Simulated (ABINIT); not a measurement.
Runs of ABINIT 10.8.3 (patched build) on SnS. It takes space group Cmcm (No. 63, orthorhombic). The conventional cell has a = 4.148 Å, b = 11.480 Å, c = 4.177 Å, α = 90.00°, β = 90.00°, γ = 90.00°. Sn (site symmetry m2m) has 5 S at 2.63 to 2.96 Å as nearest neighbours. S (site symmetry m2m) is surrounded by 5 Sn at 2.63 to 2.96 Å. Measurements of this composition are mostly on another form, of space group No. 62.

| task | level | potentials or basis | k mesh | cutoff (eV) | fine-grid cutoff | mesh quality | gap on the mesh (eV) | pressure (GPa) | largest force (eV/Å) |
| --- | --- | --- | --- | --- | --- | --- | --- | --- | --- |
| single point | LDA | JTH PAW LDA v2.0 | 4 × 4 × 4 | 544 | 1088.46 eV | not flagged | 0.77 | - | 0.58 |
| single point | PBE | JTH PAW PBE v2.0 | 6 × 6 × 6 | 544 | 1088.46 eV | not flagged | (b) | - | 0.42 |
| single point | PBE | JTH PAW PBE v2.0 | 4 × 4 × 4 | 544 | 1088.46 eV | not flagged | 0.81 | - | 0.44 |
| single point | r2SCAN | JTH PAW PBE v2.0 | 3 × 3 × 3 | 653 | 1251.72 eV | coarse | 1.35 | -2.5 | 0.62 |
| single point | LDA | JTH PAW LDA v2.0 | 3 × 3 × 3 | 544 | 1088.46 eV | coarse | 1.04 | - | 0.58 |
| single point | PBEsol | JTH PAW PBE v2.0 | 3 × 3 × 3 | 544 | 1088.46 eV | coarse | 1.05 | - | 0.51 |
| single point | PBEsol | JTH PAW PBE v2.0 | 6 × 6 × 6 | 544 | 1088.46 eV | not flagged | (a) | - | 0.48 |
| single point | PBE | JTH PAW PBE v2.0 | 3 × 3 × 3 | 544 | 1088.46 eV | coarse | 1.11 | - | 0.45 |
| single point | LDA | JTH PAW LDA v2.0 | 6 × 6 × 6 | 544 | 1088.46 eV | not flagged | 0.57 | - | 0.56 |
| single point | PBEsol | JTH PAW PBE v2.0 | 4 × 4 × 4 | 544 | 1088.46 eV | not flagged | 0.76 | - | 0.51 |
| band structure | LDA | JTH PAW LDA v2.0 sp | 7 × 7 × 7 | 544 | 1088.46 eV | not flagged | 0.79 | -5.8 | 0.52 |

Alike in all rows: no spin polarisation; cell as given; smearing fermi-dirac 0.05 eV.

Question: Fill in the values left out.

Answer: (a) 0.59; (b) 0.66.

Caveats: some runs use coarse meshes; spin-orbit coupling is left out, which moves the levels of the heavy elements; the cell was measured hot, at 905 K; the PAW data sets were made with another functional, which shifts forces and pressure a little (some runs); an odd mesh through Γ misses points on the zone boundary, where band edges often lie (some runs); this set keeps more shells in the core, which shifts pressures and gaps (some runs); the mesh misses the band edges, which the band path finds closer together (some runs).

A k mesh can miss the band edges, and the runs leave out spin-orbit coupling on Sn.

The runs don't all hold the same shells in valence.

Wall-clock times with 4 atoms in the input: LDA single point (3 runs), 22 s to 2.3 min each; PBE single point (3 runs), 28 s to 2.5 min each; PBEsol single point (3 runs), 32 s to 2.4 min each; r2SCAN single point, 1.9 min; LDA band structure, 3.8 min. They ran on one thread of Arm Neoverse V1. Launch command: `abinit run.abi > log 2>&1`. This isn't a like-for-like benchmark. The hosts were shared, so the times are rough.
